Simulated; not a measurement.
Crystal: YN.

```
Y N
1.0
     0.00000    2.64799    2.64799
     2.64799    0.00000    2.64799
     2.64799    2.64799    0.00000
Y N
1 1
Direct
  0.00000 0.00000 0.00000
  0.25000 0.25000 0.25000
```

The cell comes from a database or a generator and needn't be the stable form of this composition.

Base run:

| Item | Value |
| --- | --- |
| Program | unnamed code |
| Functional | RPBE |
| Potentials or basis | all-electron LAPW, scalar-relativistic |
| Cutoff | 273 eV (chosen from the basis error) |
| Basis error allowed | 0.001 eV/atom |
| k mesh | 9 × 9 × 9 |
| Occupations | gaussian, width 0.02 eV |
| Spin | no spin polarisation |

Its results: band gap on the k mesh 2.20 eV, indirect (least direct gap 2.41 eV); pressure 1.3 GPa.

The run is repeated on the same cell with these changes: functional from RPBE to PBE. What comes out?

Band gap on the k mesh 2.10 eV, indirect (least direct gap 2.32 eV); pressure -1.1 GPa.

PBE binds more tightly than RPBE, so the same cell stands under less pressure.

Caveats: an odd mesh through Γ misses points on the zone boundary, where band edges often lie.

Wall time of the runs with 2 atoms in the input: PBE single point, 11 s; RPBE single point, 12 s. They ran on one thread of Intel Xeon at 2.7 GHz. Each time covers all that its run computed. The hosts were shared, so the times are rough. The program was a development build.
